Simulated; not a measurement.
**SnSb: relaxation of cell and atoms**

These are results of an electronic-structure code, DFT, PBE, PAW with the program's default frozen-core files, scalar-relativistic, not measurements.

Command: `dft run input.yaml --threads 1 --pin off --max-ram 2048MiB --backend cpu --events-out ev --progress --plain --runs-dir out` The run took 27 s on 1 thread of Arm Neoverse V2 (shared host).

```yaml
crystal:
  lattice:
    - [2.1094551087, 1.2178944749, 3.500793304]
    - [-2.1094551087, 1.2178944749, 3.500793304]
    - [0.0, -2.4357889496, 3.500793304]
  atoms:
    - { symbol: Sn, position: [0.0, 0.0, 0.0] }
    - { symbol: Sb, position: [0.5, 0.5, 0.5] }
kpoints:
  mp_grid: { grid: [9, 9, 9] }
scf:
  occupations: { method: fermi_dirac, width: 0.05 }
hamiltonian:
  xc: pbe
  pseudopotentials: { kind: paw }
output:
  forces: true
  stress: true
  efg: { contact_densities: true }
relax:
  f_tol: 0.005
  max_steps: 80
  cell: {}
```

No spin–orbit coupling, which matters for the heavy atoms here.

The geometry is COD entry 9013158, unchecked; take it as a test cell. It is an old determination, and later ones may differ. The listed cell was then made from it by scaling, straining or moving an atom.

The cutoff is 420 eV; energies and pressures of the walk include the program's estimate of the Pulay term.

Each frame lists the cell vectors (Å), then Cartesian positions (Å); symmetry keeps all forces zero. Free energies count from the first step, -12508.5877 eV.

The walk took 7 evaluations in all; steps that aren't listed are left out.

Step 1: E = 0.0 meV, P = 5.94 GPa

```
cell 2.1095 1.2179 3.5008 -2.1095 1.2179 3.5008 0.0000 -2.4358 3.5008
Sn    0.0000    0.0000    0.0000
Sb    0.0000    0.0000    5.2512
```

Step 2:

```
cell 2.2123 1.2773 3.6554 -2.2123 1.2773 3.6554 0.0000 -2.5545 3.6554
Sn    0.0000    0.0000    0.0000
Sb    0.0000    0.0000    5.4830
```

Step 3: E = -90.0 meV, P = -0.34 GPa

```
cell 2.1876 1.2630 3.6054 -2.1876 1.2630 3.6054 0.0000 -2.5260 3.6054
Sn    0.0000    0.0000    0.0000
Sb    0.0000    0.0000    5.4082
```

Step 4: E = -90.6 meV, P = 0.03 GPa

```
cell 2.1843 1.2611 3.5894 -2.1843 1.2611 3.5894 0.0000 -2.5222 3.5894
Sn    0.0000    0.0000    0.0000
Sb    0.0000    0.0000    5.3841
```

Step 5: E = -90.7 meV, P = 0.01 GPa

```
cell 2.1858 1.2620 3.5856 -2.1858 1.2620 3.5856 0.0000 -2.5240 3.5856
Sn    0.0000    0.0000    0.0000
Sb    0.0000    0.0000    5.3784
```

Problem. Give the energy, pressure of step 2.

Solution. E = -73.2 meV, P = -1.96 GPa
```
Sn    0.0000    0.0000    0.0000
Sb    0.0000    0.0000    5.4830
```

Problem. How does the relaxation end?

Solution. It converges, with a = 4.379 Å, b = 4.379 Å, c = 4.379 Å, α = 59.99°, β = 59.99°, γ = 59.99° for the cell as listed; within 0.05 Å it has space group Fm-3m; smaller departures are within what the tolerances leave open. The last solve (on a basis chosen afresh for the final cell, so its energy is not quite comparable) gives E = -91.8 meV, P = -0.01 GPa:
```
cell 2.1892 1.2639 3.5758 -2.1892 1.2639 3.5758 0.0000 -2.5278 3.5758
Sn    0.0000    0.0000    0.0000
Sb    0.0000    0.0000    5.3637
```
